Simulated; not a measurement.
# Relaxing rubidium (bcc)

Theory: DFT, PBE, plane waves (420 eV) with PAW, scalar-relativistic.

k-point mesh 8×8×8, Fermi-Dirac smearing 0.1 eV, no spin polarisation. Cell and atoms relax.

Starting structure:

```yaml
crystal:
  lattice:
    - [-2.7925, 2.7925, 2.7925]
    - [2.7925, -2.7925, 2.7925]
    - [2.7925, 2.7925, -2.7925]
  atoms:
    - { symbol: Rb, position: [0.0, 0.0, 0.0] }
hamiltonian:
  xc: pbe
  pseudopotentials:
    kind: paw
    paw:
      Rb: "pseudopotentials/Rb.paw"
basis:
  ecutwfc: 420
  fft_grid_basis: typed
kpoints:
  mp_grid: { grid: [8, 8, 8], shift: [0, 0, 0] }
magnetization:
  spin_polarized: false
scf:
  occupations: { method: fermi_dirac, width: 0.1 }
relax:
  max_steps: 60
  f_tol: 0.01
  cell: {}
```

Question: The pressure at the start is 0.1 GPa. By how much does the volume change?

Answer: From 87.10 to 91.23 Å³ per atom, 4.7 %. The final cell has a = 5.672 Å.

Question: How much energy does the relaxation gain?

Answer: 1.9 meV per atom.

Time and hardware: the PBE relaxation behind this needed 5.5 s of wall time on one thread (processor not recorded). The program was a development build.
